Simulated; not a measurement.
A first try at a series of slab calculations of Os, space group Fm-3m, using the DFT code, driven from Python.

`os_field.py`
```python
# -*- coding: utf-8 -*-
'''A slab of Os in an electric field.'''

import logging
import sys

import dft as az
from ase import Atoms
from ase.build import surface
import numpy as np
import pandas as pd

logging.basicConfig(stream=sys.stdout, format='%(levelname)s %(message)s')
logger = logging.getLogger('run')
logger.setLevel(logging.INFO)

config = {
    'filling': 'Fermi-Dirac',
    'sigma': 0.15,
    'cutoff_ev': 600,
    'level': 'mp2',
    'kgrid': (7, 7, 1),
}

atoms = Atoms(
    ['Os'],
    scaled_positions=[
        [0.0, 0.0, 0.0],
    ],
    cell=[
        [0.0, 1.945, 1.945],
        [1.945, 0.0, 1.945],
        [1.945, 1.945, 0.0],
    ],
    pbc=True,
)
# the plane is named in the basis of this cell
rows = []
for value in [-0.1, -0.05, 0.0, 0.05, 0.1]:
    slab = surface(atoms, (1, 0, 0), 3, vacuum=6.0)
    slab.pbc = True
    job = az.Crystal.from_ase(slab).calculation()
    job = job.occupations(config['filling'], width=config['sigma'])
    job = job.functional(az.Functional.R2SCAN)
    job = job.basis(config['cutoff_ev'])
    job = job.correlation(config['level'])
    job = job.kpoints(*config['kgrid'])
    job = job.electric_field(axis=3, dipole_correction=True, amplitude=value)
    r = job.run(threads=1, backend='cpu').report
    face = r['work_function']
    rows.append((value, len(slab), r['free_energy_ev'], face['dipole_moment_e_ang'], face.get('phi_plus_ev'), face.get('phi_minus_ev')))

print(pd.DataFrame(rows, columns=['field (V/A)', 'atoms', 'F (eV)', 'dipole (e A)', 'phi upper (eV)', 'phi lower (eV)']).round(4).to_string(index=False))
logger.info(f'induced dipole per field: {np.polyfit([row[0] for row in rows], [row[3] for row in rows], 1)[0]:.3f} e A^2/V')
```

Running `python os_field.py` prints:
```text
Traceback (most recent call last):
  File "os_field.py", line 49, in <module>
    r = job.run(threads=1, backend='cpu').report
        ~~~~~~~^^^^^^^^^^^^^^^^^^^^^^^^^^
  ...
dft.RefusalError: invalid value for `correlation`: it needs basis.gaussian or hamiltonian.integrals
```
(Library frames cut from the traceback.)

Find the fault and give the corrected script.

The fault: a wavefunction method is asked of a plane-wave crystal. The correction:

```diff
--- before
+++ after
@@ -20,3 +20,2 @@
     'cutoff_ev': 600,
-    'level': 'mp2',
     'kgrid': (7, 7, 1),
@@ -45,3 +44,2 @@
     job = job.basis(config['cutoff_ev'])
-    job = job.correlation(config['level'])
     job = job.kpoints(*config['kgrid'])
```

The mended script runs so:

```console
$ python os_field.py
RunWarning: efield: at this solve's end the planar-averaged density reaches 3.76e-5 e/Å³ inside the ramp window [0.8894, 0.1106] (bound 1e-5 e/Å³); the window's nearer edge stands 4.18 Å from this solve's nearest atom along the axis. Its free energy, forces, stress, dipole, levels and responses can be off, and this figure does not tell by how much. A short vacuum, a low `basis.ecutwfc` or `basis.ecutrho_ratio` and negative occupations (`scf.occupations.method`) can put density there. See the manual's quickstart, § The vacuum guard
 field (V/A)  atoms      F (eV)  dipole (e A)  phi upper (eV)  phi lower (eV)
       -0.10      3 -34189.9259       -0.0291             NaN             NaN
       -0.05      3 -34189.9248       -0.0146             NaN             NaN
        0.00      3 -34189.9244        0.0000           5.333          5.3334
        0.05      3 -34189.9248        0.0146             NaN             NaN
        0.10      3 -34189.9259        0.0291             NaN             NaN
INFO induced dipole per field: 0.291 e A^2/V
```
(Warnings from the package without file and line, repeats left out.)

Notes:
- Total energies depend on the potentials; only differences at equal settings carry meaning. A total without «per atom» is that of the cell as typed.
- The density doesn't vanish in the vacuum (a short gap or a low cutoff), which blurs the vacuum level.
- The mesh is modest for a metal, so energies can be off by several to tens of meV an atom and pressures by half a GPa or more; differences at equal mesh fare better.
- A Fermi-Dirac width this large means warm electrons, whose thermal share enters the free energy.
- Spin-orbit coupling, which matters for elements this heavy, is left out.
- This isn't the structure that Os takes at ambient conditions.
- The slabs are thin, unrelaxed cuts of the structure as given, on a modest mesh, so the surface energy isn't converged; Miller indices refer to the cell as typed, and unlike faces give only a mean.
- Finished in 44 s on 1 thread of Arm Neoverse V1, with other jobs on the host, peak memory 0.7 GiB.
